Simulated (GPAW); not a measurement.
A calculation with GPAW 26.7.0 of BaO (ASE script, structure typed inline):

The input run.py:

```python
from ase import Atoms
from ase.dft.bandgap import bandgap
from ase.io import write
from ase.units import GPa
from gpaw import GPAW, PW

atoms = Atoms(['Ba', 'O'],
              cell=[[0.0, 2.75, 2.75],
                    [2.75, 0.0, 2.75],
                    [2.75, 2.75, 0.0]],
              scaled_positions=[[0.0, 0.0, 0.0],
                                [0.5, 0.5, 0.5]],
              pbc=True)

calc = GPAW(mode=PW(600),
            xc='PBE',
            kpts={'size': (7, 7, 7), 'gamma': True},
            occupations={'name': 'fermi-dirac', 'width': 0.05},
            nbands=16,
            maxiter=120,
            txt='gpaw.txt')
atoms.calc = calc
energy = atoms.get_potential_energy()
forces = atoms.get_forces()
stress = atoms.get_stress()
calc.write('gs.gpw')
write('result.traj', atoms)
print(f'Energy: {energy:.6f} eV')
print('Forces (eV/A):')
print(forces.round(4))
print('Stress (GPa):', (stress / GPa).round(3))
print('Fermi level:', round(calc.get_fermi_level(), 4), 'eV')
print(f'Gap: {bandgap(calc)[0]:.4f} eV, direct: {bandgap(calc, direct=True)[0]:.4f} eV')
```

Potentials or basis: GPAW PAW data sets (gpaw-data 1.2.1), pw.

Launch:

```bash
$ OMP_NUM_THREADS=1 python run.py
```

Task: Write the same calculation in another form: ASE script, structure from a CIF.

Result: As run:

run.py

```python
import spglib
from ase import Atoms
from ase.dft.bandgap import bandgap
from ase.io import read, write
from ase.units import GPa
from gpaw import GPAW, PW

atoms = read('BaO.cif')
cell, positions, numbers = spglib.find_primitive(
    (atoms.cell[:], atoms.get_scaled_positions(), atoms.numbers), symprec=1e-4)
atoms = Atoms(numbers, cell=cell, scaled_positions=positions, pbc=True)

calc = GPAW(mode=PW(600),
            xc='PBE',
            kpts={'size': (7, 7, 7), 'gamma': True},
            occupations={'name': 'fermi-dirac', 'width': 0.05},
            nbands=16,
            maxiter=120,
            txt='gpaw.txt')
atoms.calc = calc
energy = atoms.get_potential_energy()
forces = atoms.get_forces()
stress = atoms.get_stress()
calc.write('gs.gpw')
write('result.traj', atoms)
print(f'Energy: {energy:.6f} eV')
print('Forces (eV/A):')
print(forces.round(4))
print('Stress (GPa):', (stress / GPa).round(3))
print('Fermi level:', round(calc.get_fermi_level(), 4), 'eV')
print(f'Gap: {bandgap(calc)[0]:.4f} eV, direct: {bandgap(calc, direct=True)[0]:.4f} eV')
```

Contents of BaO.cif:

```cif
data_BaO
_cell_length_a 5.50000000
_cell_length_b 5.50000000
_cell_length_c 5.50000000
_cell_angle_alpha 90.00000000
_cell_angle_beta 90.00000000
_cell_angle_gamma 90.00000000
_space_group_name_H-M_alt 'Fm-3m'
_space_group_name_Hall '-F 4 2 3'
_space_group_IT_number 225
loop_
_space_group_symop_operation_xyz
'x,y,z'
'-x,-y,-z'
'-y,x,z'
'y,-x,-z'
'-x,-y,z'
'x,y,-z'
'y,-x,z'
'-y,x,-z'
'x,-y,-z'
'-x,y,z'
'-y,-x,-z'
'y,x,z'
'-x,y,-z'
'x,-y,z'
'y,x,-z'
'-y,-x,z'
'z,x,y'
'-z,-x,-y'
'z,-y,x'
'-z,y,-x'
'z,-x,-y'
'-z,x,y'
'z,y,-x'
'-z,-y,x'
'-z,x,-y'
'z,-x,y'
'-z,-y,-x'
'z,y,x'
'-z,-x,y'
'z,x,-y'
'-z,y,x'
'z,-y,-x'
'y,z,x'
'-y,-z,-x'
'x,z,-y'
'-x,-z,y'
'-y,z,-x'
'y,-z,x'
'-x,z,y'
'x,-z,-y'
'-y,-z,x'
'y,z,-x'
'-x,-z,-y'
'x,z,y'
'y,-z,-x'
'-y,z,x'
'x,-z,y'
'-x,z,-y'
'x,y+1/2,z+1/2'
'-x,-y+1/2,-z+1/2'
'-y,x+1/2,z+1/2'
'y,-x+1/2,-z+1/2'
'-x,-y+1/2,z+1/2'
'x,y+1/2,-z+1/2'
'y,-x+1/2,z+1/2'
'-y,x+1/2,-z+1/2'
'x,-y+1/2,-z+1/2'
'-x,y+1/2,z+1/2'
'-y,-x+1/2,-z+1/2'
'y,x+1/2,z+1/2'
'-x,y+1/2,-z+1/2'
[... 41 lines left out ...]
'y+1/2,-x,z+1/2'
'-y+1/2,x,-z+1/2'
'x+1/2,-y,-z+1/2'
'-x+1/2,y,z+1/2'
'-y+1/2,-x,-z+1/2'
'y+1/2,x,z+1/2'
'-x+1/2,y,-z+1/2'
'x+1/2,-y,z+1/2'
'y+1/2,x,-z+1/2'
'-y+1/2,-x,z+1/2'
'z+1/2,x,y+1/2'
'-z+1/2,-x,-y+1/2'
'z+1/2,-y,x+1/2'
'-z+1/2,y,-x+1/2'
'z+1/2,-x,-y+1/2'
'-z+1/2,x,y+1/2'
'z+1/2,y,-x+1/2'
'-z+1/2,-y,x+1/2'
'-z+1/2,x,-y+1/2'
'z+1/2,-x,y+1/2'
'-z+1/2,-y,-x+1/2'
'z+1/2,y,x+1/2'
'-z+1/2,-x,y+1/2'
'z+1/2,x,-y+1/2'
'-z+1/2,y,x+1/2'
'z+1/2,-y,-x+1/2'
'y+1/2,z,x+1/2'
'-y+1/2,-z,-x+1/2'
'x+1/2,z,-y+1/2'
'-x+1/2,-z,y+1/2'
'-y+1/2,z,-x+1/2'
'y+1/2,-z,x+1/2'
'-x+1/2,z,y+1/2'
'x+1/2,-z,-y+1/2'
'-y+1/2,-z,x+1/2'
'y+1/2,z,-x+1/2'
'-x+1/2,-z,-y+1/2'
'x+1/2,z,y+1/2'
'y+1/2,-z,-x+1/2'
'-y+1/2,z,x+1/2'
'x+1/2,-z,y+1/2'
'-x+1/2,z,-y+1/2'
'x+1/2,y+1/2,z'
'-x+1/2,-y+1/2,-z'
'-y+1/2,x+1/2,z'
'y+1/2,-x+1/2,-z'
'-x+1/2,-y+1/2,z'
'x+1/2,y+1/2,-z'
'y+1/2,-x+1/2,z'
'-y+1/2,x+1/2,-z'
'x+1/2,-y+1/2,-z'
'-x+1/2,y+1/2,z'
'-y+1/2,-x+1/2,-z'
'y+1/2,x+1/2,z'
'-x+1/2,y+1/2,-z'
'x+1/2,-y+1/2,z'
'y+1/2,x+1/2,-z'
'-y+1/2,-x+1/2,z'
'z+1/2,x+1/2,y'
'-z+1/2,-x+1/2,-y'
'z+1/2,-y+1/2,x'
'-z+1/2,y+1/2,-x'
'z+1/2,-x+1/2,-y'
'-z+1/2,x+1/2,y'
'z+1/2,y+1/2,-x'
'-z+1/2,-y+1/2,x'
'-z+1/2,x+1/2,-y'
'z+1/2,-x+1/2,y'
'-z+1/2,-y+1/2,-x'
'z+1/2,y+1/2,x'
'-z+1/2,-x+1/2,y'
'z+1/2,x+1/2,-y'
'-z+1/2,y+1/2,x'
'z+1/2,-y+1/2,-x'
'y+1/2,z+1/2,x'
'-y+1/2,-z+1/2,-x'
'x+1/2,z+1/2,-y'
'-x+1/2,-z+1/2,y'
'-y+1/2,z+1/2,-x'
'y+1/2,-z+1/2,x'
'-x+1/2,z+1/2,y'
'x+1/2,-z+1/2,-y'
'-y+1/2,-z+1/2,x'
'y+1/2,z+1/2,-x'
'-x+1/2,-z+1/2,-y'
'x+1/2,z+1/2,y'
'y+1/2,-z+1/2,-x'
'-y+1/2,z+1/2,x'
'x+1/2,-z+1/2,y'
'-x+1/2,z+1/2,-y'
loop_
_atom_site_label
_atom_site_type_symbol
_atom_site_symmetry_multiplicity
_atom_site_Wyckoff_symbol
_atom_site_fract_x
_atom_site_fract_y
_atom_site_fract_z
_atom_site_occupancy
Ba1 Ba 4 a 0.0000000000 0.0000000000 0.0000000000 1
O1 O 4 b 0.5000000000 0.0000000000 0.0000000000 1
```

Potentials or basis: GPAW PAW data sets (gpaw-data 1.2.1), pw.

Run with:

```console
$ OMP_NUM_THREADS=1 python run.py
```

Both were run:

|  | ASE script, structure typed inline | ASE script, structure from a CIF |
| --- | --- | --- |
| Pressure | 2.1 GPa | 2.1 GPa |
| Band gap on the k mesh | 2.06 eV, indirect (least direct gap 2.24 eV) | 2.06 eV, indirect (least direct gap 2.24 eV) |

Keys that steer only the numerical path or the files written may differ.

Caveat: the cutoff is short for stress and forces, so pressures can be off by a GPa or more; spin-orbit coupling is left out, which moves the levels of the heavy elements; an odd mesh through Γ misses points on the zone boundary, where band edges often lie.

Time and hardware: two timed runs behind this (PBE single point; inputs of 2 atoms) needed 12 s of wall time each, on one thread of Arm Neoverse V1. The hosts were shared with other jobs, which can slow a run.
